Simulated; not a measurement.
# YRh: response to biaxial strain in the a-b plane

The task here is to estimate one member of a computed series from the others.

Method: DFT PBEsol, scalar-relativistic, plane waves, PAW.

2 further runs of the same task are left out: 2 set aside as unsound or not needed.

## The system as given

The structure is cubic, space group Pm-3m (No. 221). Conventional cell: a = 3.383 Å, b = 3.383 Å, c = 3.383 Å, α = 90.00°, β = 90.00°, γ = 90.00°. Y (site symmetry m-3m) is surrounded by 8 Rh at 2.93 Å. Rh (site symmetry m-3m) is surrounded by 8 Y at 2.93 Å.

Structure file:

```cif
data_structure
_symmetry_space_group_name_H-M 'Pm-3m'
_symmetry_Int_Tables_number 221
_cell_length_a 3.3834
_cell_length_b 3.3834
_cell_length_c 3.3834
_cell_angle_alpha 90.000
_cell_angle_beta 90.000
_cell_angle_gamma 90.000
_cell_volume 38.73
loop_
_atom_site_label
_atom_site_type_symbol
_atom_site_symmetry_multiplicity
_atom_site_Wyckoff_symbol
_atom_site_fract_x
_atom_site_fract_y
_atom_site_fract_z
_atom_site_occupancy
Y1 Y 1 b 0.50000 0.50000 0.50000 1
Rh1 Rh 1 a 0.00000 0.00000 0.00000 1
```

It is the result of an earlier relaxation at this level (volume 19.37 Å³/atom; gap on the mesh: none (metal)).

The unstrained cell comes from an earlier run at this level (2 atoms, E(σ→0) -10135.4256 eV, gap none (metal)).

The first run:

The input, input.yaml:

```yaml
crystal:
  lattice:
    - [3.3157282025, 0.0, 0.0]
    - [0.0, 3.3157282025, 0.0]
    - [0.0, 0.0, 3.4239968785]
  atoms:
    - { symbol: "Y", position: [0.5, 0.5, 0.5] }
    - { symbol: Rh, position: [0.0, 0.0, 0.0] }
basis:
  ecutwfc: 420
kpoints:
  mp_grid: { grid: [16, 16, 16] }
hamiltonian:
  xc: pbesol
scf:
  occupations: { method: gaussian, width: 0.1 }
output:
  forces: true
  stress: true
  eigenvalues: true
relax:
  adjacent_minimum: "off"
  f_tol: 0.008
  max_steps: 40
  cell: { stress_tol: 0.015, fix: [a, b, gamma] }
```

Run with:

```bash
$ dft run input.yaml --threads 1 --pin off --max-ram 2560MiB --backend cpu --events-out ev --progress --plain --runs-dir out
```

Among the steps run: At -2.0 %; Strain +2.0 %; The cell strained by -4.0 %; The cell strained by +4.0 %; At -6.0 %; The cell strained by +6.0 %.

One table of the session follows, with a row left open; its other results are not shown here.

Lengths are those of the vectors of the cell that was run; stresses in GPa:

```
strain (%)  ΔE (meV/atom)  a (Å)  b (Å)  c (Å)
      -6.0           66.1  3.180  3.180  3.630
      -4.0           26.2  3.248  3.248  3.548
      -2.0            4.0  3.316  3.316  3.472
      +0.0            0.0  3.383  3.383  3.383
      +2.0            6.1  3.451  3.451  3.308
      +4.0              ?      ?      ?      ?
      +6.0           72.7  3.586  3.586  3.221
```

Q: Estimate the row for strain (%) = +4.0 from the others.

Worked estimate for «ΔE (meV/atom)». A straight line through the neighbours (2.0, 6.1) and (6.0, 72.7) gives 6.1 + (72.7 − 6.1) × (4.0 − 2.0) / (6.0 − 2.0) = 39.4; a parabola fitted to 3 rows on both sides gives 30.3.

The run gave: ΔE (meV/atom): 29.8; a (Å): 3.519; b (Å): 3.519; c (Å): 3.258. In «ΔE (meV/atom)» the line misses by +9.6 and the parabola by +0.5.

ΔE is over the unstrained cell. Stress in GPa, positive in compression, on the Cartesian axes of the input. 

Wall time of the runs with 2 atoms in the input, where recorded: PBEsol single point, 5.4 s; PBEsol cell relaxation (6 runs), 71 to 79 s each. They ran on one thread of Arm Neoverse V1. The times give a sense of scale, and aren't a controlled comparison. The hosts were shared with other jobs. The program was a development build.
